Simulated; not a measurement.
Two structures of AgInS2 were relaxed with r2SCAN in a PAW code, without spin polarisation or spin-orbit coupling; one or both may be hypothetical.

- ordering on zincblende (I-42d): the symmetry is I-42d (No. 122, tetragonal); conventional cell a = 5.892 Å, c = 11.348 Å, 24.62 Å³ an atom. Ag is surrounded by 4 S at 2.56 Å; S is surrounded by 2 In at 2.48 Å and 2 Ag at 2.56 Å; In is surrounded by 4 S at 2.48 Å.
- R-3m: it is trigonal, R-3m (No. 166); a = 3.788 Å, c = 19.270 Å in the conventional setting, 19.95 Å³ an atom. Around In lie 6 S at 2.65 Å; around Ag lie 6 S at 2.78 Å; around S lie 3 In at 2.65 Å and 3 Ag at 2.78 Å.

The second lies 44 meV an atom above the first.

Problem. Which of the two does pressure favour?

Solution. The denser one, R-3m: its volume is smaller by 24.62 − 19.95 = 4.67 Å³ an atom (19.0 %), so its enthalpy H = E + PV rises more slowly.

Problem. Estimate the pressure at which their enthalpies meet, taking both as rigid.

Solution. P ≈ ΔE/ΔV = 44 meV/4.67 Å³ = 9.4 meV/Å³, and 1 meV/Å³ is 0.16022 GPa: P ≈ 1.5 GPa. It is an estimate: the open phase usually compresses more, which shrinks ΔV and raises the pressure, and barriers, vibrations and other phases are left out.

Problem. What does the energy difference amount to in temperature?

Solution. ΔE/k_B = 44/0.08617 = 511 K, or 1.7 times k_B T at 300 K (a scale, not a transition temperature); as a molar quantity, 4.2 kJ per mole of atoms.

Time and hardware: 8 timed runs behind this (inputs of 4 to 8 atoms) needed 8.4 s to 3.3 min of wall time each (median 59 s), on 1 to 2 threads of AMD EPYC 7R13 (Zen 3), where recorded. Among them: r2SCAN single point (2 runs), 13 to 57 s each; r2SCAN relaxation (2 runs), 61 s to 3.3 min each. This isn't a like-for-like benchmark. Some hosts were shared, so the times are rough. The program was a development build.
